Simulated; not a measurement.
**CaZnSiH₂O₅ — ¹⁷O NMR of the central transition**

Cell: a computed structure from the Materials Project (it need not be an observed phase).

Space group Cc (No. 9); a = 5.1660, b = 16.1007, c = 5.4740 Å, β = 103.28°.

| site | Wyckoff | site symmetry | x | y | z |
| --- | --- | --- | --- | --- | --- |
| Ca | 4a | 1 | 0.1483 | 0.0718 | 0.8556 |
| Zn | 4a | 1 | 0.4918 | 0.7497 | 0.4968 |
| Si | 4a | 1 | 0.4834 | 0.8622 | 0.9766 |
| H7 | 4a | 1 | 0.8448 | 0.9171 | 0.7732 |
| H9 | 4a | 1 | 0.6758 | 0.9880 | 0.5986 |
| O11 | 4a | 1 | 0.8546 | 0.9585 | 0.6394 |
| O13 | 4a | 1 | 0.8116 | 0.1433 | 0.5431 |
| O15 | 4a | 1 | 0.3571 | 0.7934 | 0.1486 |
| O17 | 4a | 1 | 0.3662 | 0.8413 | 0.6780 |
| O19 | 4a | 1 | 0.3937 | 0.0452 | 0.5500 |

One atom of each set is listed; the run and its k-mesh use a cell of 20 atoms with edges of 8.45, 8.45, 5.47 Å.

The numbers come from a DFT calculation (PBE, plane waves and PAW, scalar-relativistic, 420 eV cutoff, Γ-centred 5×5×4 k-points, Fermi–Dirac smearing 0.02 eV).

¹⁷O has I = 5/2 and Q = -25.58 mb (Pyykkö 2018); at 9.4 T its Larmor frequency is ν₀ = 54.3 MHz. Only the quadrupole interaction is simulated: positions count from each site's isotropic chemical shift, and shift anisotropy, dipolar and J coupling are left out, though they dominate static lines narrower than about 10 kHz.

(1) Simulate the second-order pattern (static powder, Gaussian broadening 3 kHz) of site O11 (2 H at 1.00–1.02 Å, angle 106°; also 2 Ca at 2.46–2.49 Å).

Answers

(1) The calculation gives C_Q = 7.27 MHz and η = 0.83, so ν_Q = 1.09 MHz and the centre of gravity lies at -133 ppm (-7.20 kHz).

```tsv
offset (kHz)	height
-38.75	1
-36.15	12
-33.56	30
-30.97	33
-28.37	35
-25.78	37
-23.19	39
-20.59	41
-18.00	44
-15.41	48
-12.81	52
-10.22	59
-7.62	68
-5.03	86
-2.44	99
0.16	96
2.75	100
5.34	66
7.94	39
10.53	33
13.12	30
15.72	26
18.31	11
20.90	1
```

Hardware: 1 thread of Intel Xeon Platinum 8488C (Sapphire Rapids) (x86_64; 16 cores open to the job, memory cap 2.5 GiB, no GPU), a shared host with a load of 0.3 a core. Wall time 65 s, CPU time 64 s, peak memory 0.86 GiB.
